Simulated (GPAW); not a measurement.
The system is HfCo.

```
Hf Co
1.0
     3.16400    0.00000    0.00000
     0.00000    3.16400    0.00000
     0.00000    0.00000    3.16400
Hf Co
1 1
Cartesian
  1.5820 1.5820 1.5820
  0.0000 0.0000 0.0000
```

```yaml
Program: GPAW 26.7.0
Task: single point
Functional: PBE
Potentials_or_basis: GPAW PAW data sets (gpaw-data 1.2.1)
Cutoff: 600 eV
Basis: pw
k_mesh: 8 × 8 × 8
Occupations: fermi-dirac, width 0.05 eV
Spin: collinear spin, ferromagnetic start
Starting_moments: "[0.0, 2.0] μB"
```

On this cell: pressure 0.9 GPa; largest force zero by symmetry; net moment 0.92 μB per cell; site moments Hf -0.07; Co +1.04 μB; band gap on the k mesh none (metal or under the smearing width).

The same run follows on a disturbed copy (atoms moved at random, drawn with an rms of 0.05 Å):

```
Hf Co
1.0
     3.16400    0.00000    0.00000
     0.00000    3.16400    0.00000
     0.00000    0.00000    3.16400
Hf Co
1 1
Direct
  0.50219 0.49562 0.50470
  0.99985 0.00587 0.00876
```

Task: What changes?

Result: The energy (extrapolated to zero smearing) moves by +1.6 meV/atom; pressure 1.0 GPa; largest force 0.177 eV/Å; net moment 0.92 μB per cell; site moments Hf -0.07; Co +1.04 μB; band gap on the k mesh none (metal or under the smearing width).

Forces on the atoms (eV/Å):
```
Hf  -0.037  0.161  0.064
Co   0.037 -0.160 -0.064
```

Run times: of two timed runs behind this (PBE single point; inputs of 2 atoms), the shorter took 20 s of wall time and the longer 2.1 min, on one thread of AMD EPYC 9R45 (Zen 5). The hosts were shared with other jobs, which can slow a run.
